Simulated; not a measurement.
NbRu3: strain energy, fitted

NbRu3, Pm-3m, a = 3.851 Å. The structure is a COD entry; whether it is the stable form wasn't checked. The program: PBEsol, PAW, 420 eV, Γ-centred 14×14×14 mesh on 4 atoms, Gaussian smearing 0.10 eV; no spin polarisation. Series: biaxial strain in the a-b plane, c and atoms relaxed; x is the strain in per cent. y is the free energy over the unstrained cell, V0 = 14.279 Å³/atom.

```tsv
x (%)	y (meV/atom)
-6.0	?
-4.0	61.80
-2.0	15.22
0.0	0.00
2.0	13.16
4.0	48.54
6.0	99.95
```

Q: Fit y = c2 x² + c3 x³ to the other rows, turn c2 into a modulus, and predict the missing energy.

A: Least squares on the rows shown. y = 3.4397 x² − 0.10956 x³. In eV per unit strain² c2 is 34.40; M is the biaxial modulus (E = M V0 ε²): 34.40 × 160.2 / (14.279) = 386 GPa. At x = -6.0 the fit asked for gives 147.49 meV/atom. The run gave 146.74 meV/atom, so the fit is 0.75 meV/atom too high, within twice the rms miss on the fitted rows (0.40 meV/atom).

Wall-clock times with 4 atoms in the input, where recorded: PBEsol single point, 12 s; PBEsol cell relaxation (6 runs), 2.9 to 4 min each. They ran on one thread of Arm Neoverse V1. Each time covers all that its run computed. The hosts were shared, so the times are rough. The program was a development build.
